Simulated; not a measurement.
Stiffness of TiRu from strained cells

```yaml
crystal:
  lattice:
    - [3.06700, 0.00000, 0.00000]
    - [0.00000, 3.06700, 0.00000]
    - [0.00000, 0.00000, 3.06700]
  atoms:
    - { symbol: Ti, position: [0.50000, 0.50000, 0.50000] }
    - { symbol: Ru, position: [0.00000, 0.00000, 0.00000] }
```

Atom numbers follow the list: Ti1, Ru2.

The cell comes from COD entry 1527977, which wasn't checked; take it as a given geometry.

Method: DFT, PBEsol, all-electron LAPW, scalar-relativistic.

The runs use a Γ-centred 12×12×12 k mesh, Fermi–Dirac smearing of 0.05 eV, basis error target 0.5 meV/atom, no spin polarisation.

The unstrained cell is at -4.62 GPa. Large strains and very small stresses are left out. Each strain is applied once, with fractional coordinates held (clamped ions), and σ below is the change of stress, positive in tension. One finite strain gives stress–strain coefficients at this pressure with an error of the order of the strain times third-order constants, a few per cent for each per cent of strain. In a metal the k mesh adds noise of tens of per cent to soft shears.

Task: With equal xy, yz and zx engineering shear strains of -1 %, the run gives σxy = -0.87 GPa and γxy = 2εxy = -0.0100. Which stiffness follows?

Result: C44 (clamped ions) = σxy/γxy = 87 GPa.

Task: With equal xy, yz and zx engineering shear strains of +1 %, the run gives σxy = 0.83 GPa and γxy = 2εxy = 0.0100. Which stiffness follows?

Result: C44 (clamped ions) = σxy/γxy = 83 GPa.

Timing: 3 timed runs behind this (inputs of 2 atoms) took 32 to 68 s of wall time each, on one thread of Arm Neoverse V2. Launch command: `dft run input.yaml --threads 1 --pin off --max-ram 3072MiB --backend cpu --events-out ev --progress --plain --runs-dir out`. The hosts were shared, and the program was a development build.
